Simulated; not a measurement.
BiO:

```
CELL_PARAMETERS angstrom
1.99990 1.15464 3.12233
-1.99990 1.15464 3.12233
0.00000 -2.30928 3.12233
ATOMIC_POSITIONS crystal
Bi 0.00727 0.00727 0.00727
O 0.26773 0.26773 0.26773
```

The cell comes from a database or a generator and needn't be the stable form of this composition.

Base run:

- Program: an electronic-structure code
- Functional: PBE
- Potentials or basis: built-in PAW
- Cutoff: 420 eV (not typed: the program's choice for these potentials)
- k mesh: 8 × 8 × 8
- Occupations: fermi-dirac, width 0.05 eV
- Spin: no spin polarisation

Its results: band gap on the k mesh none (metal or under the smearing width); pressure 0.4 GPa; largest force 0.014 eV/Å.

**Question.** The run is repeated on the same cell with these changes: spin from no spin polarisation to spin-orbit coupling, no magnetisation; potential files from those of the base run to others of the same set. What comes out?

**Answer.** Band gap on the k mesh none (metal or under the smearing width); pressure 2.6 GPa; largest force 0.043 eV/Å.

Caveats: spin-orbit coupling is left out, which moves the levels of the heavy elements (some runs); an odd number of electrons without spin polarisation forces a metal (some runs); a magnetic or distorted state may lie lower (some runs).

Wall times with 2 atoms in the input: PBE band structure, 6.6 s; PBE band structure with spin-orbit coupling, 21 s. They ran on 2 threads of Arm Neoverse V1. Launch command: `dft run input.yaml --threads 2 --pin off --max-ram 5632MiB --backend cpu --events-out ev --progress --plain --runs-dir out`. This isn't a like-for-like benchmark. The hosts were shared with other jobs. The program was a development build.
